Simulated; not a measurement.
CeC2, 3 atoms in the cell. Symmetry: I4/mmm, No. 139, tetragonal system. The conventional cell has a = 3.875 Å, b = 3.875 Å, c = 6.477 Å, α = 90.00°, β = 90.00°, γ = 90.00°. Ce (site symmetry 4/mmm) is surrounded by 10 C at 2.60 to 2.81 Å. C (site symmetry 4mm) has 1 C at 1.28 Å as nearest neighbours. 

* Program: an electronic-structure code
* Task: single point
* Functional: PBE
* Potentials or basis: built-in PAW
* Cutoff: 420 eV (not typed: the program's choice for these potentials)
* k mesh: 8 × 8 × 8
* Occupations: fermi-dirac, width 0.05 eV
* Spin: collinear spin, ferromagnetic start
* Starting moments: [0.5, 0.0, 0.0] μB
* Fixed moment: 0.5 μB

Potentials or basis: built-in PAW.

Launch:

```console
$ dft run input.yaml --threads 2 --pin off --max-ram 5632MiB --backend cpu --events-out ev --progress --plain --runs-dir out
```

Hardware: 2 threads of Intel(R) Xeon(R) 6975P-C (Granite Rapids), with other jobs on the host.

Question: Estimate the wall time of this run.

Answer: It took 4.3 s on 2 threads of Intel(R) Xeon(R) 6975P-C (Granite Rapids), with other jobs on the host, peak memory 0.42 GiB. Counts: scf iterations 17, plane waves 951, k points 59, bands 15.
